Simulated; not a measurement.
Runs of the program on BaLiF3. Symmetry: Pm-3m, No. 221, cubic system. The conventional cell has a = 3.989 Å, b = 3.989 Å, c = 3.989 Å, α = 90.00°, β = 90.00°, γ = 90.00°. Around Ba (site symmetry m-3m) lie 12 F at 2.82 Å. Around F (site symmetry 4/mmm) lie 2 Li at 1.99 Å. Li (site symmetry m-3m) has 6 F at 1.99 Å as nearest neighbours. The cell comes from a database or a generator and needn't be the stable form of this composition.

```csv
task,level,cutoff (eV),basis error allowed,gap on the mesh (eV),pressure (GPa)
single point,PBEsol,284,0.001 eV/atom,6.58,-1.7
band structure,LDA,258,0.002 eV/atom,6.56,-5.9
band structure,r2SCAN,259,0.002 eV/atom,(a),-0.4
band structure,PBEsol,259,0.002 eV/atom,6.58,-1.7
```

Alike in all rows: potentials or basis all-electron LAPW, scalar-relativistic; no spin polarisation; cell as given; k mesh 7 × 7 × 7; smearing fermi-dirac 0.05 eV.

Problem. Estimate the missing entries.

Solution. (a) 7.39.

Caveats: spin-orbit coupling is left out, which moves the levels of the heavy elements; an odd mesh through Γ misses points on the zone boundary, where band edges often lie (some runs).

A k mesh can miss the band edges, and the runs leave out spin-orbit coupling on Ba.

Not every run made on this cell is shown here.

Wall-clock times with 5 atoms in the input: PBEsol single point, 2.8 s; LDA band structure, 4.8 s; PBEsol band structure, 5 s; r2SCAN band structure, 6.1 s. They ran on 4 threads of Arm Neoverse V1 or Intel Xeon Platinum 8488C (Sapphire Rapids). Each time covers all that its run computed. The hosts were shared, so the times are rough. The program was a development build.
